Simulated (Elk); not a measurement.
Band table of TiRh

```yaml
crystal:
  lattice:
    - [2.94061, 0.00000, 0.00000]
    - [0.00000, 2.94061, 0.00000]
    - [0.00000, 0.00000, 3.41097]
  atoms:
    - { symbol: Ti, position: [0.50000, 0.50000, 0.50000] }
    - { symbol: Rh, position: [0.00000, 0.00000, 0.00000] }
```

Atom numbers follow the list: Ti1, Rh2.

The cell is the one relaxed in the Materials Project (mp-2583), not relaxed further here; entries there can be hypothetical.

Spin polarisation is left out, and whether a magnetic state lies lower isn't shown here.

These are results of Elk 11.2.3 with local patches, DFT, PBE, all-electron APW+lo, Dirac cores, scalar-relativistic bands, not measurements.

Settings: a Γ-centred 11×11×10 k mesh, Fermi–Dirac smearing of 0.0272 eV, R·Kmax = 8 on the mean sphere radius, lmax = 10, no spin polarisation; no run of a second program bears this one out, and levels, gaps and moments can depend on Elk's basis and start.

Path points, in fractions of the reciprocal vectors: Γ (0.000, 0.000, 0.000), X (0.000, 0.500, 0.000), M (0.500, 0.500, 0.000), Z (0.000, 0.000, 0.500), R (0.000, 0.500, 0.500), A (0.500, 0.500, 0.500). Levels in eV from the Fermi level; bands 9 to 23, counted from the lowest band of the run. The gap is zero.

```
# k(1/Å) point b9 b10 b11 b12 b13 b14 b15 b16 b17 b18 b19 b20 b21 b22 b23
0.000 Γ -7.43 -5.27 -5.08 -2.44 -2.44 -1.57 0.20 1.31 2.62 2.73 2.73 6.07 10.57 10.57 14.62
0.267 - -7.09 -5.08 -4.86 -2.56 -2.34 -1.69 0.25 1.22 1.93 2.26 2.60 7.25 9.19 11.37 14.56
0.534 - -6.18 -4.65 -4.24 -2.82 -2.09 -1.98 0.05 0.77 1.28 1.53 2.25 6.69 9.54 13.35 14.43
0.801 - -5.05 -4.09 -3.50 -3.07 -2.25 -1.79 -0.55 -0.03 0.94 1.51 1.84 4.64 12.14 14.46 15.90
1.068 X -4.51 -3.75 -3.16 -3.14 -2.35 -1.64 -0.88 -0.31 0.72 1.45 1.66 3.93 14.33 14.99 15.07
1.335 - -4.34 -3.74 -3.69 -3.36 -2.43 -1.93 -0.21 0.56 0.65 1.72 1.87 3.92 14.44 14.71 14.79
1.603 - -4.60 -4.52 -3.78 -3.41 -2.74 -0.84 0.62 0.94 1.74 2.13 2.34 3.85 12.19 13.12 14.48
1.870 - -5.21 -4.84 -4.14 -4.06 -1.21 0.63 0.68 1.88 2.13 2.61 2.76 3.50 10.20 11.33 13.84
2.137 M -5.42 -4.96 -4.28 -4.28 -0.24 0.88 1.68 1.68 2.23 2.94 2.94 3.00 9.45 10.66 13.52
2.389 - -5.24 -4.85 -4.18 -4.06 -1.04 0.20 1.29 1.64 1.99 2.53 2.91 3.82 9.78 11.47 13.64
2.640 - -4.96 -4.55 -3.87 -3.46 -2.33 -1.38 0.90 1.30 1.55 1.64 2.86 5.51 9.85 13.07 13.66
2.892 - -5.32 -4.32 -3.48 -3.43 -2.66 -2.30 0.83 0.84 0.86 1.26 2.80 7.33 9.85 11.08 14.13
3.144 - -6.30 -4.66 -4.35 -2.95 -2.22 -2.06 0.50 0.89 1.08 1.52 2.75 8.96 9.02 9.98 14.39
3.396 - -7.13 -5.09 -4.89 -2.58 -2.33 -1.69 0.28 1.22 1.93 2.27 2.73 7.11 10.13 10.33 14.57
3.648 Γ -7.43 -5.27 -5.08 -2.44 -2.44 -1.57 0.20 1.31 2.62 2.73 2.73 6.07 10.57 10.57 14.62
3.878 - -7.18 -5.12 -4.98 -2.41 -2.41 -1.53 0.00 1.23 2.43 2.43 2.54 5.18 11.18 11.18 15.51
4.108 - -6.49 -4.73 -4.71 -2.32 -2.32 -1.41 -0.49 0.89 1.77 1.77 2.36 3.51 12.73 12.73 16.75
4.338 - -5.59 -4.38 -4.25 -2.21 -2.21 -1.28 -1.03 0.00 1.18 1.18 2.16 2.39 14.77 14.77 17.17
4.569 Z -5.12 -4.21 -3.94 -2.16 -2.16 -1.28 -1.22 -0.70 0.94 0.94 2.07 2.10 16.53 16.53 17.27
4.782 - -4.99 -4.11 -4.00 -2.27 -2.25 -1.53 -0.87 -0.84 1.14 1.26 2.14 2.18 14.51 15.15 16.74
4.996 - -4.86 -4.33 -3.60 -2.47 -2.13 -1.93 -1.09 -0.22 1.51 1.85 2.29 2.40 12.15 12.95 16.72
5.210 - -4.91 -4.77 -2.73 -2.67 -2.57 -1.21 -1.07 0.34 1.69 2.39 2.47 2.62 10.12 11.07 16.04
5.423 - -5.09 -5.00 -3.03 -2.93 -1.64 -0.82 -0.06 0.67 1.39 2.60 2.66 2.75 8.71 9.74 15.43
5.637 R -5.21 -5.05 -3.16 -3.00 -1.53 0.28 0.57 0.60 0.65 2.59 2.65 2.87 8.20 9.24 15.18
5.904 - -5.01 -4.67 -3.36 -3.14 -1.46 -0.17 0.02 0.28 0.86 2.59 3.70 3.78 8.11 9.17 14.89
6.171 - -4.52 -3.80 -3.65 -3.44 -1.30 -1.19 -0.76 0.24 1.46 2.61 5.54 5.54 7.97 9.03 13.79
6.438 - -4.20 -4.03 -3.72 -2.31 -1.88 -1.30 -1.14 0.05 2.09 2.76 7.58 7.59 8.10 9.08 11.17
6.705 A -4.35 -3.83 -3.83 -2.12 -1.48 -1.48 -1.07 -0.23 2.24 3.00 8.90 9.20 9.20 9.38 9.38
6.957 - -4.21 -3.94 -3.79 -1.93 -1.92 -1.75 -1.12 0.10 2.15 2.71 7.28 7.52 9.53 9.65 9.80
7.209 - -4.10 -3.82 -3.67 -2.64 -2.47 -1.57 -1.20 0.55 1.87 2.00 5.62 5.68 10.31 10.48 10.89
7.461 - -4.17 -3.43 -3.43 -3.31 -3.21 -1.45 -1.16 0.82 1.10 1.66 4.17 4.28 11.36 11.91 12.34
7.713 - -4.31 -4.10 -3.81 -3.06 -2.47 -1.72 -1.01 0.15 0.93 1.76 2.82 3.18 12.80 13.62 13.68
7.964 - -4.91 -4.11 -3.99 -2.56 -2.05 -1.66 -0.83 -0.75 0.95 1.59 1.98 2.39 14.67 15.39 15.44
8.216 Z -5.12 -4.21 -3.94 -2.16 -2.16 -1.28 -1.22 -0.70 0.94 0.94 2.07 2.10 16.53 16.53 17.27
8.451 - -5.25 -4.24 -4.07 -2.32 -2.25 -1.44 -0.90 -0.46 1.14 1.22 2.18 2.36 14.15 15.63 16.17
8.686 - -5.52 -4.40 -3.98 -2.58 -2.46 -1.74 -0.27 -0.06 1.21 1.46 2.52 3.61 11.25 14.74 15.24
8.921 - -5.58 -4.45 -3.73 -2.77 -2.58 -1.92 0.09 0.20 1.13 1.42 2.70 5.44 8.83 14.60 14.66
9.157 - -5.28 -4.28 -3.62 -2.75 -2.50 -1.98 -0.12 0.09 1.25 1.38 2.36 5.35 9.28 14.45 15.39
9.392 - -4.77 -3.93 -3.58 -2.75 -2.38 -1.82 -0.62 -0.17 0.95 1.51 1.85 4.24 11.90 14.56 15.82
9.627 X -4.51 -3.75 -3.16 -3.14 -2.35 -1.64 -0.88 -0.31 0.72 1.45 1.66 3.93 14.33 14.99 15.07
```

Cost: the Elk run behind this (2 atoms in its input) took 97 s of wall time on one thread (processor not recorded). The command was `OMP_NUM_THREADS=1 elk`.
